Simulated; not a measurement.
# H4NCl: input, output and frames of a trajectory

All numbers below come from DFT PBE+D3(BJ), scalar-relativistic, plane waves, PAW. Settings: plane waves to 420 eV, k-mesh 2×2×2 (shifted by 0.5, 0.5, 0.5 steps), Fermi–Dirac smearing 0.1 eV. The mesh is coarse. No spin polarisation.

18 atoms, starting at 1.04 times the perfect crystal's volume (space group P-43m, the cell as given, not relaxed at this level); Nosé–Hoover thermostat at 1200 K, fixed cell; 150 steps of 0.5 fs. The run is short and not equilibrated.

The calculation finished and met its thresholds.

Command:
```bash
dft run input.yaml --threads 4 --pin off --max-ram 5120MiB --backend cpu --events-out ev --progress --plain --runs-dir out
```

Input:
```yaml
crystal:
  lattice:
    - [0.0, -3.8587147818, 3.8587147818]
    - [-3.8587147818, 3.8587147818, 0.0]
    - [-3.8587147818, -3.8587147818, -3.8587147818]
  atoms:
    - { symbol: H, position: [0.1243587867, 0.5621793933, 0.2810896967] }
    - { symbol: H, position: [0.7910254533, 0.8955127267, 0.9477563633] }
    - { symbol: H, position: [0.45769212, 0.22884606, 0.61442303] }
    - { symbol: H, position: [0.4378206067, 0.5621793933, 0.2810896967] }
    - { symbol: H, position: [0.1044872733, 0.8955127267, 0.9477563633] }
    - { symbol: H, position: [0.77115394, 0.22884606, 0.61442303] }
    - { symbol: H, position: [0.4378206067, 0.8756412133, 0.2810896967] }
    - { symbol: H, position: [0.1044872733, 0.2089745467, 0.9477563633] }
    - { symbol: H, position: [0.77115394, 0.54230788, 0.61442303] }
    - { symbol: H, position: [0.6666666667, 0.3333333333, 0.8233975767] }
    - { symbol: H, position: [0.3333333333, 0.6666666667, 0.4900642433] }
    - { symbol: H, position: [0.0, 0.0, 0.15673091] }
    - { symbol: "N", position: [0.6666666667, 0.3333333333, 0.6666666667] }
    - { symbol: "N", position: [0.3333333333, 0.6666666667, 0.3333333333] }
    - { symbol: "N", position: [0.0, 0.0, 0.0] }
    - { symbol: Cl, position: [0.6666666667, 0.3333333333, 0.1666666667] }
    - { symbol: Cl, position: [0.3333333333, 0.6666666667, 0.8333333333] }
    - { symbol: Cl, position: [0.0, 0.0, 0.5] }
basis:
  ecutwfc: 420
kpoints:
  mp_grid: { grid: [2, 2, 2], shift: [0.5, 0.5, 0.5] }
hamiltonian:
  xc: pbe
  dispersion: d3bj
scf:
  occupations: { method: fermi_dirac, width: 0.1034 }
  lower_state_search: "off"
  convergence: { dr2_threshold: 1.0e-07 }
output:
  forces: true
  stress: true
md:
  timestep: 0.5
  n_steps: 150
  ensemble: nvt_nose_hoover
  temperature: 1200.0
  initial_velocities: maxwell_boltzmann
  seed: 84488
```

Output (its end):
```
...
SCF converged after 7 iterations
Free energy (F): -4591.500324 eV
Harris-Foulkes:  -4591.500324 eV  (|F-HF|=5.00e-11)
Internal energy: -4591.500324 eV  (E = F + TS)
E sigma→0 (E₀):  -4591.500324 eV
Fermi energy:    3.486827 eV
--- Per-component energies (eV) ---
  E_band       = -284.738485
  E_kinetic    = 1036.533028
  E_local      = -1955.551727  (includes V_loc(G=0)·N_el)
  E_nonlocal   = 241.339543
  E_hartree    = 589.720160
  E_xc         = -605.308762
  E_vxc        = -728.841348  (∫ρ·V_xc dr)
  E_paw        = -2367.766391  (= ΣΔE_a)
  E_vpaw       = -57.643533  (= ΣTr[D̂ρ^β])
  E_aug_tail   = -0.013208  (compensation charges beyond the density's cutoff)
  E_ewald      = -1529.094076
  E_disp       = -1.358892  (pairwise vdW)
  E_smearing   = -0.000000  (= −TS)
  E_closure    = 0.000000  (closes the sum)
  Σ components = -4591.500324   (vs F -4591.500324, Δ=0.00e0)
--- Forces (eV/Å), atoms counted from 1 ---
  atom   1  H     -0.75811673    -0.62042118     0.59028247
  atom   2  H     -0.60799817    -1.27933192     0.84541707
  atom   3  H      0.09052818    -1.55644539     2.30438837
  atom   4  H     -0.00813628    -0.06648003    -0.05424251
  atom   5  H     -0.27852134     0.43584996    -1.33954221
  atom   6  H     -0.48647250     1.26556219    -0.57801216
  atom   7  H     -0.22139474    -0.27031151    -1.19168732
  atom   8  H     -0.72486061    -0.19847947    -1.26550172
  atom   9  H      0.34648613     0.30611219     1.15175553
  atom  10  H     -0.21013208    -0.14667519    -1.00939910
  atom  11  H     -0.29136112     0.50996629     0.28569767
  atom  12  H      0.59361257     1.85614203     1.18989056
  atom  13  N      0.50762766     0.02475642    -1.50855291
  atom  14  N      1.37698731     0.47698911     0.92776807
  atom  15  N      0.90326076    -0.50990881     0.23368432
  atom  16  Cl     0.09587247    -0.78804426    -0.50362447
  atom  17  Cl    -0.15028761     0.43115190     0.37943430
  atom  18  Cl    -0.17707776     0.12955290    -0.45774780
  max |Σ_I F_I| component: 1.61e-5 eV/Å
--- Stress (GPa, compression-positive) ---
       -0.854204      -1.958602      -0.754815
       -1.958601      -3.188380       2.797938
       -0.754815       2.797938      -5.219415
  P = ⅓ Tr σ = -3.0873 GPa (-30.873 kbar)
--- MD trajectory: 150 steps, t = 0.0 → 75.0 fs ---
  final state: T = 615.4 K   F+E_penalty+E_count = -4591.50032418 eV   E_kin = 1.352224 eV
  conserved energy: peak-to-peak 1.453e-2 eV (8.071e-4 eV/atom) over 75.0 fs
```

Frames along the run (Å, eV/Å; dE is the potential energy from the first frame):

```xyz
18
Lattice="0.000 -3.859 3.859 -3.859 3.859 0.000 -3.859 -3.859 -3.859" Properties=species:S:1:pos:R:3:forces:R:3 pbc="T T T" time_fs=0.00 dE_eV=0.0000 T_K=1200
H    -3.254    0.605   -0.605   -0.122   -0.121    0.122
H    -7.113   -3.254   -0.605   -0.122   -0.121    0.122
H    -3.254   -3.254   -0.605   -0.122   -0.121    0.122
H    -3.254   -0.605    0.605   -0.118    0.118   -0.118
H    -7.113   -0.605   -3.254   -0.118    0.118   -0.118
H    -3.254   -4.463    0.605   -0.118    0.118   -0.118
H    -4.463    0.605    0.605    0.122   -0.121   -0.122
H    -4.463   -3.254   -3.254    0.122   -0.121   -0.122
H    -4.463   -3.254    0.605    0.122   -0.121   -0.122
H    -4.463   -4.463   -0.605    0.114    0.114    0.114
H    -4.463   -0.605   -0.605    0.114    0.114    0.114
H    -0.605   -0.605   -0.605    0.114    0.114    0.114
N    -3.859   -3.859    0.000    0.004    0.011    0.004
N    -3.859    0.000    0.000    0.004    0.011    0.004
N     0.000    0.000    0.000    0.004    0.011    0.004
Cl   -1.929   -1.929    1.929    0.000   -0.001    0.000
Cl   -5.788   -1.929   -1.929    0.000   -0.001    0.000
Cl   -1.929   -1.929   -1.929    0.000   -0.001    0.000
18
Lattice="0.000 -3.859 3.859 -3.859 3.859 0.000 -3.859 -3.859 -3.859" Properties=species:S:1:pos:R:3:forces:R:3 pbc="T T T" time_fs=7.00 dE_eV=1.6042 T_K=476
H    -2.984    0.515   -0.424   -1.895   -0.335   -0.855
H    -6.937   -3.432   -0.423   -0.582    0.655   -1.183
H    -3.130   -3.137   -0.658   -1.132   -1.166    2.051
H    -3.382   -0.507    0.703   -0.367   -0.122   -0.213
H    -7.170   -0.614   -3.146   -0.506   -0.396   -0.158
H    -3.496   -4.569    0.595    1.163   -0.306   -0.880
H    -4.519    0.595    0.447   -0.413    0.273   -0.475
H    -4.449   -3.311   -3.219   -0.248    0.802   -0.094
H    -4.570   -3.458    0.705    1.445    0.789   -1.761
H    -4.451   -4.210   -0.791   -0.019   -0.742    0.182
H    -4.299   -0.816   -0.592   -0.284    0.560   -0.906
H    -0.700   -0.751   -0.524    1.731    1.580    0.446
N    -3.838   -3.831   -0.046   -1.226    1.556    0.405
N    -3.881   -0.010   -0.098    2.843   -0.245    2.599
N    -0.014   -0.041    0.027   -0.478   -2.662    0.743
Cl   -1.934   -1.878    1.966    0.024   -0.054   -0.120
Cl   -5.772   -1.954   -1.949    0.098   -0.009    0.001
Cl   -1.937   -1.932   -1.911   -0.155   -0.181    0.217
18
Lattice="0.000 -3.859 3.859 -3.859 3.859 0.000 -3.859 -3.859 -3.859" Properties=species:S:1:pos:R:3:forces:R:3 pbc="T T T" time_fs=13.50 dE_eV=1.1266 T_K=697
H    -3.148    0.474   -0.650    0.843    0.538    0.273
H    -7.066   -3.456   -0.568    0.135   -0.537    1.090
H    -3.147   -3.175   -0.281    2.488    1.873   -1.855
H    -3.582   -0.492    0.747    0.753   -0.336    0.275
H    -7.338   -0.753   -3.080    0.847    0.027    0.194
H    -3.355   -4.687    0.265   -0.700    1.163    0.854
H    -4.647    0.624    0.094    0.506   -0.326   -0.114
H    -4.445   -3.196   -3.302    0.005   -0.898   -0.212
H    -4.433   -3.236    0.482   -1.635    0.175    2.052
H    -4.417   -4.197   -0.882    0.291    0.669    0.152
H    -4.210   -0.739   -0.838   -0.164    0.234    0.824
H    -0.519   -0.640   -0.551   -2.306   -1.635   -1.677
N    -3.848   -3.806   -0.078   -0.590   -4.033   -0.911
N    -3.859   -0.036   -0.120   -1.892   -0.011   -1.204
N    -0.018   -0.108    0.087    1.357    3.242    0.479
Cl   -1.938   -1.830    1.999    0.001   -0.177   -0.129
Cl   -5.755   -1.978   -1.968   -0.091   -0.026    0.141
Cl   -1.947   -1.935   -1.893    0.152    0.059   -0.230
18
Lattice="0.000 -3.859 3.859 -3.859 3.859 0.000 -3.859 -3.859 -3.859" Properties=species:S:1:pos:R:3:forces:R:3 pbc="T T T" time_fs=20.50 dE_eV=1.2778 T_K=632
H    -3.155    0.519   -0.690    0.682   -0.212    0.699
H    -7.041   -3.574   -0.479    0.590    0.264    0.084
H    -2.968   -3.097   -0.281   -2.299   -1.256   -0.375
H    -3.592   -0.516    0.742   -0.092    0.564   -0.714
H    -7.293   -0.831   -3.041   -0.305    0.609   -0.448
H    -3.353   -4.605    0.262   -0.574   -0.484    0.440
H    -4.666    0.598   -0.253   -0.022    0.140    1.336
H    -4.515   -3.268   -3.372    0.230   -0.042    0.775
H    -4.468   -3.237    0.561    0.398   -1.105   -0.590
H    -4.342   -4.006   -1.003   -0.241   -0.151    0.030
H    -4.201   -0.700   -0.899    0.136   -1.195    0.120
H    -0.654   -0.660   -0.611    0.945    0.186    1.400
N    -3.857   -3.799   -0.121    2.502    2.991    0.864
N    -3.862   -0.056   -0.169   -0.515    0.858   -1.377
N    -0.020   -0.150    0.133   -1.356   -0.908   -2.031
Cl   -1.943   -1.782    2.032   -0.295   -0.360   -0.235
Cl   -5.739   -2.003   -1.986   -0.164    0.140    0.115
Cl   -1.954   -1.939   -1.875    0.379   -0.038   -0.095
18
Lattice="0.000 -3.859 3.859 -3.859 3.859 0.000 -3.859 -3.859 -3.859" Properties=species:S:1:pos:R:3:forces:R:3 pbc="T T T" time_fs=27.50 dE_eV=1.6185 T_K=486
H    -2.956    0.476   -0.474   -1.583   -0.433   -0.979
H    -6.926   -3.649   -0.301   -0.238    0.668   -1.306
H    -3.109   -3.077   -0.529    0.188   -0.030    1.195
H    -3.595   -0.425    0.659   -0.408   -0.089    0.139
H    -7.278   -0.796   -3.044   -0.167   -0.571    0.355
H    -3.551   -4.611    0.357    1.155   -0.548   -0.968
H    -4.661    0.600   -0.126   -0.069   -0.049   -0.314
H    -4.475   -3.385   -3.170    0.054    0.454   -0.238
H    -4.551   -3.512    0.622    1.035    1.249   -1.354
H    -4.364   -3.892   -1.015   -0.582   -1.082    0.317
H    -4.108   -0.931   -0.804   -0.101    0.901   -0.549
H    -0.715   -0.824   -0.435    1.288    1.065    0.102
N    -3.824   -3.759   -0.147   -1.751    0.312    1.267
N    -3.884   -0.055   -0.276    2.175   -0.089    1.970
N    -0.037   -0.185    0.131   -0.957   -1.430    0.658
Cl   -1.951   -1.738    2.063   -0.118   -0.337   -0.260
Cl   -5.724   -2.027   -2.003    0.052    0.099    0.063
Cl   -1.957   -1.943   -1.859    0.026   -0.090   -0.099
18
Lattice="0.000 -3.859 3.859 -3.859 3.859 0.000 -3.859 -3.859 -3.859" Properties=species:S:1:pos:R:3:forces:R:3 pbc="T T T" time_fs=34.00 dE_eV=1.3991 T_K=596
H    -3.048    0.420   -0.652    0.731    0.951   -0.535
H    -7.044   -3.583   -0.459   -0.779   -0.810    0.949
H    -3.112   -3.009   -0.462   -0.383   -0.832   -0.454
H    -3.695   -0.387    0.632    0.821   -0.596    0.259
H    -7.327   -0.881   -3.014    0.725    0.085   -0.377
H    -3.423   -4.689    0.118   -0.040    1.721    0.597
H    -4.658    0.568   -0.095   -0.225    0.182   -1.138
H    -4.385   -3.385   -3.068   -0.560   -0.354   -0.994
H    -4.460   -3.301    0.475   -0.795    0.472    1.976
H    -4.527   -4.118   -0.877    0.707    0.694   -0.171
H    -4.062   -0.912   -0.909   -0.583    0.799   -0.001
H    -0.576   -0.812   -0.428   -2.139   -1.043   -1.565
N    -3.826   -3.733   -0.152    0.412   -2.459   -1.582
N    -3.873   -0.058   -0.323   -0.683   -1.123    1.692
N    -0.050   -0.233    0.156    2.793    2.531    1.675
Cl   -1.960   -1.700    2.088    0.040   -0.380   -0.252
Cl   -5.710   -2.049   -2.018   -0.173    0.074    0.236
Cl   -1.960   -1.947   -1.845    0.130    0.090   -0.314
18
Lattice="0.000 -3.859 3.859 -3.859 3.859 0.000 -3.859 -3.859 -3.859" Properties=species:S:1:pos:R:3:forces:R:3 pbc="T T T" time_fs=41.00 dE_eV=1.5810 T_K=529
H    -3.165    0.525   -0.893    0.348   -0.400    1.105
H    -7.213   -3.622   -0.495    1.014    0.484   -0.131
H    -3.085   -3.026   -0.659   -2.054   -1.233    0.265
H    -3.553   -0.505    0.589   -0.198    0.640   -0.986
H    -7.144   -0.959   -3.113   -0.634    0.737   -0.194
H    -3.175   -4.448    0.158   -0.681   -0.289    0.588
H    -4.687    0.569   -0.411    0.273    0.131    1.366
H    -4.522   -3.433   -3.211    0.191    0.006    0.963
H    -4.294   -3.132    0.613    0.323   -1.337   -1.001
H    -4.528   -4.155   -0.816   -0.619   -0.260   -0.373
H    -4.225   -0.710   -1.053    0.188   -1.399    0.138
H    -0.747   -0.771   -0.534    1.468    0.329    1.856
N    -3.858   -3.743   -0.164    2.923    2.911    0.788
N    -3.858   -0.069   -0.334   -0.410    1.259   -1.235
N    -0.037   -0.265    0.199   -1.866   -1.280   -2.627
Cl   -1.970   -1.665    2.113   -0.392   -0.649   -0.416
Cl   -5.697   -2.070   -2.031   -0.283    0.353    0.118
Cl   -1.960   -1.951   -1.833    0.408   -0.006   -0.222
18
Lattice="0.000 -3.859 3.859 -3.859 3.859 0.000 -3.859 -3.859 -3.859" Properties=species:S:1:pos:R:3:forces:R:3 pbc="T T T" time_fs=47.50 dE_eV=1.2702 T_K=684
H    -3.109    0.559   -0.834   -0.513   -0.696   -0.102
H    -7.154   -3.598   -0.431   -0.450    0.265   -0.512
H    -3.405   -3.169   -0.888    1.220    1.315   -0.087
H    -3.410   -0.498    0.415   -0.305   -0.050    0.944
H    -7.093   -0.879   -3.189    0.168   -0.702    1.018
H    -3.186   -4.301    0.368    0.536   -1.221   -0.873
H    -4.656    0.623   -0.293    0.378   -0.458    0.821
H    -4.534   -3.523   -3.086    0.862   -0.053    0.101
H    -4.195   -3.226    0.698   -0.596    0.555   -1.610
H    -4.607   -4.197   -0.763    0.276   -0.603    1.267
H    -4.283   -0.816   -1.027    0.596    0.575    0.337
H    -0.737   -0.843   -0.312   -0.140   -0.705   -1.042
N    -3.840   -3.727   -0.170   -1.468   -0.394    1.831
N    -3.864   -0.059   -0.386   -0.216    0.772   -1.633
N    -0.048   -0.290    0.185   -0.356    1.682    0.205
Cl   -1.984   -1.639    2.131   -0.174   -0.552   -0.396
Cl   -5.688   -2.087   -2.042   -0.083    0.234    0.153
Cl   -1.956   -1.955   -1.826    0.267    0.037   -0.422
18
Lattice="0.000 -3.859 3.859 -3.859 3.859 0.000 -3.859 -3.859 -3.859" Properties=species:S:1:pos:R:3:forces:R:3 pbc="T T T" time_fs=54.50 dE_eV=1.9242 T_K=411
H    -3.108    0.464   -0.874    0.722    1.323   -1.130
H    -7.235   -3.508   -0.492   -0.690   -1.124    0.830
H    -3.519   -3.080   -1.035   -0.023   -1.819    1.809
H    -3.414   -0.439    0.391    0.614   -0.578   -0.195
H    -7.112   -0.888   -3.082    0.077    0.376   -1.163
H    -3.125   -4.420    0.251   -0.199    1.705    0.056
H    -4.515    0.528    0.117   -0.769    0.459   -1.121
H    -4.321   -3.609   -2.901   -1.255    0.255   -0.844
H    -4.321   -3.080    0.434   -0.134    0.980    1.934
H    -4.604   -4.433   -0.330    0.201    0.607   -1.064
H    -4.210   -0.860   -0.966   -0.868    0.254   -0.598
H    -0.641   -0.987   -0.323   -0.748    0.385   -0.272
N    -3.831   -3.721   -0.145    0.429   -1.739   -2.176
N    -3.872   -0.032   -0.457    0.373   -1.307    3.618
N    -0.064   -0.296    0.171    2.653    0.486    1.068
Cl   -2.000   -1.618    2.146   -0.037   -0.729   -0.453
Cl   -5.679   -2.102   -2.051   -0.228    0.332    0.317
Cl   -1.948   -1.959   -1.823   -0.120    0.135   -0.617
18
Lattice="0.000 -3.859 3.859 -3.859 3.859 0.000 -3.859 -3.859 -3.859" Properties=species:S:1:pos:R:3:forces:R:3 pbc="T T T" time_fs=61.50 dE_eV=1.3430 T_K=696
H    -3.219    0.626   -1.118   -0.951   -0.694    1.637
H    -7.372   -3.551   -0.525    0.509    0.493   -0.175
H    -3.474   -3.336   -0.958   -0.328    0.590   -1.479
H    -3.240   -0.550    0.254   -0.491    0.465   -0.725
H    -7.003   -0.878   -3.253   -0.158   -0.009    0.359
H    -2.952   -4.116    0.240   -0.731   -0.191    0.966
H    -4.554    0.526    0.097    0.707   -0.006   -0.411
H    -4.525   -3.601   -3.029    0.498   -0.209    0.010
H    -4.278   -2.920    0.456    0.659   -1.517   -0.470
H    -4.542   -4.491   -0.239   -0.414   -0.412   -0.503
H    -4.405   -0.695   -1.060    0.361    0.101    0.414
H    -0.746   -0.959   -0.440    1.514    1.158    1.394
N    -3.854   -3.745   -0.119    0.770    1.353    1.894
N    -3.850   -0.026   -0.444    0.605    0.297   -0.267
N    -0.041   -0.300    0.192   -2.438   -1.093   -1.877
Cl   -2.019   -1.607    2.156   -0.168   -0.888   -0.564
Cl   -5.673   -2.113   -2.057   -0.193    0.431    0.198
Cl   -1.940   -1.961   -1.828    0.249    0.131   -0.402
18
Lattice="0.000 -3.859 3.859 -3.859 3.859 0.000 -3.859 -3.859 -3.859" Properties=species:S:1:pos:R:3:forces:R:3 pbc="T T T" time_fs=68.00 dE_eV=2.1491 T_K=351
H    -3.461    0.714   -0.999    1.865    0.845   -1.339
H    -7.360   -3.520   -0.503    0.354    0.473   -0.319
H    -3.573   -3.482   -1.050    0.306    0.969    0.836
H    -3.114   -0.611   -0.015    0.132   -0.174    0.957
H    -6.961   -0.857   -3.315   -0.387   -0.070    0.902
H    -3.021   -3.893    0.501    0.671   -1.740   -0.374
H    -4.493    0.614    0.017    0.121   -0.494    1.842
H    -4.610   -3.620   -3.136    0.712    0.282    1.177
H    -4.179   -2.997    0.550   -1.439    0.247   -1.087
H    -4.539   -4.542   -0.338    0.442    0.298    1.137
H    -4.503   -0.526   -1.048    0.415   -0.904   -0.105
H    -0.644   -0.840   -0.342   -1.971   -2.780   -2.368
N    -3.848   -3.758   -0.083   -0.090    0.120   -0.279
N    -3.825   -0.023   -0.432   -2.632    0.567   -0.908
N    -0.047   -0.304    0.178    1.425    2.594    0.574
Cl   -2.037   -1.607    2.158    0.138   -0.645   -0.499
Cl   -5.670   -2.118   -2.061   -0.290    0.415    0.081
Cl   -1.930   -1.962   -1.838    0.226   -0.004   -0.227
18
Lattice="0.000 -3.859 3.859 -3.859 3.859 0.000 -3.859 -3.859 -3.859" Properties=species:S:1:pos:R:3:forces:R:3 pbc="T T T" time_fs=75.00 dE_eV=1.6349 T_K=615
H    -3.280    0.777   -1.017   -0.758   -0.620    0.590
H    -7.261   -3.425   -0.488   -0.608   -1.279    0.845
H    -3.544   -3.270   -1.012    0.091   -1.556    2.304
H    -3.102   -0.596   -0.057   -0.008   -0.066   -0.054
H    -7.086   -0.831   -3.099   -0.279    0.436   -1.340
H    -3.065   -4.181    0.592   -0.486    1.266   -0.578
H    -4.256    0.434    0.430   -0.221   -0.270   -1.192
H    -4.425   -3.614   -2.951   -0.725   -0.198   -1.266
H    -4.485   -3.060    0.335    0.346    0.306    1.152
H    -4.461   -4.584   -0.115   -0.210   -0.147   -1.009
H    -4.450   -0.624   -1.026   -0.291    0.510    0.286
H    -0.615   -1.027   -0.490    0.594    1.856    1.190
N    -3.832   -3.767   -0.030    0.508    0.025   -1.509
N    -3.845    0.013   -0.447    1.377    0.477    0.928
N    -0.060   -0.276    0.136    0.903   -0.510    0.234
Cl   -2.057   -1.615    2.154    0.096   -0.788   -0.504
Cl   -5.669   -2.118   -2.063   -0.150    0.431    0.379
Cl   -1.917   -1.963   -1.852   -0.177    0.130   -0.458
```

Wall-clock times with 18 atoms in the input: PBE+D3(BJ) single point, 0.91 s; PBE+D3(BJ) dynamics run, 81 s. They ran on 4 threads (processor not recorded). Each time covers all that its run computed. The program was a development build.
